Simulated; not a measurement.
A 5-atom cell of Ca3BiN (Pm-3m) from a materials database, relaxed with r2SCAN. The symmetry is Pm-3m (No. 221, cubic); a = 4.886 Å in the conventional setting, 23.33 Å³ an atom. Ca has 2 N at 2.44 Å and 4 Bi at 3.45 Å; Bi has 12 Ca at 3.45 Å; N has 6 Ca at 2.44 Å.

```yaml
crystal:
  lattice:
    - [4.88588, 0.00000, 0.00000]
    - [0.00000, 4.88588, 0.00000]
    - [0.00000, 0.00000, 4.88588]
  atoms:
    - { symbol: Ca, position: [0.50000, 0.00000, 0.50000] }
    - { symbol: Ca, position: [0.00000, 0.50000, 0.50000] }
    - { symbol: Ca, position: [0.50000, 0.50000, 0.00000] }
    - { symbol: Bi, position: [0.00000, 0.00000, 0.00000] }
    - { symbol: N, position: [0.50000, 0.50000, 0.50000] }
```

3 runs of a PAW code on this cell differ in the functional (and in the settings that go with it). Levels are in eV from each run's valence top; v1 is the last filled band, c1 the first empty one.

Run A, mean stress -3.8 GPa (compression positive):

| point | v4 | v3 | v2 | v1 | c1 | c2 |
| --- | --- | --- | --- | --- | --- | --- |
| Γ | -1.51 | 0.00 | 0.00 | 0.00 | 0.34 | 0.34 |
| X | -1.28 | -1.28 | -1.26 | -1.26 | 1.40 | 1.92 |
| M | -1.59 | -1.59 | -1.50 | -1.41 | 2.04 | 2.62 |
| R | -2.78 | -2.05 | -2.05 | -2.05 | 1.94 | 1.94 |

Run B, mean stress -0.1 GPa (compression positive):

| point | v4 | v3 | v2 | v1 | c1 | c2 |
| --- | --- | --- | --- | --- | --- | --- |
| Γ | -1.67 | 0.00 | 0.00 | 0.00 | 1.21 | 1.21 |
| X | -1.36 | -1.36 | -1.31 | -1.31 | 2.28 | 3.03 |
| M | -1.67 | -1.67 | -1.59 | -1.45 | 3.05 | 3.71 |
| R | -2.90 | -2.25 | -2.25 | -2.25 | 2.99 | 2.99 |

Run C, mean stress 0.0 GPa (compression positive):

| point | v4 | v3 | v2 | v1 | c1 | c2 |
| --- | --- | --- | --- | --- | --- | --- |
| Γ | -1.54 | 0.00 | 0.00 | 0.00 | 0.73 | 0.73 |
| X | -1.32 | -1.32 | -1.21 | -1.21 | 1.77 | 2.46 |
| M | -1.58 | -1.58 | -1.46 | -1.43 | 2.59 | 3.13 |
| R | -2.69 | -2.18 | -2.18 | -2.18 | 2.44 | 2.44 |

Q: Match the runs to LDA, r2SCAN, r2SCANh.

A: A is LDA, B is r2SCANh, C is r2SCAN. In order of the gap: LDA 0.34, r2SCAN 0.73, r2SCANh 1.21 eV.

The values are computed, spin-unpolarised, and not measurements.

Spin-orbit coupling is left out; in compounds of Pb, Bi, Tl or Hg it can lower a gap by up to about 1 eV, split its edges or invert the bands.

The stress of a hybrid is loosely converged in these runs.

The meshes of the hybrids are coarse, so their gaps aren't converged to the digits shown.

Timing: 6 timed runs behind this (inputs of 5 atoms) took 1.4 to 41 s of wall time each (median 3.1 s), on 4 threads of Arm Neoverse V2. Among them: LDA single point, 1.4 s; r2SCAN single point, 2.8 s; r2SCAN relaxation, 7.8 s; r2SCANh single point, 41 s. Launch command: `dft run input.yaml --threads 4 --pin off --max-ram 5529MiB --backend cpu --events-out ev --progress --plain --runs-dir out`. This isn't a like-for-like benchmark. The hosts were shared with other jobs. The program was a development build.
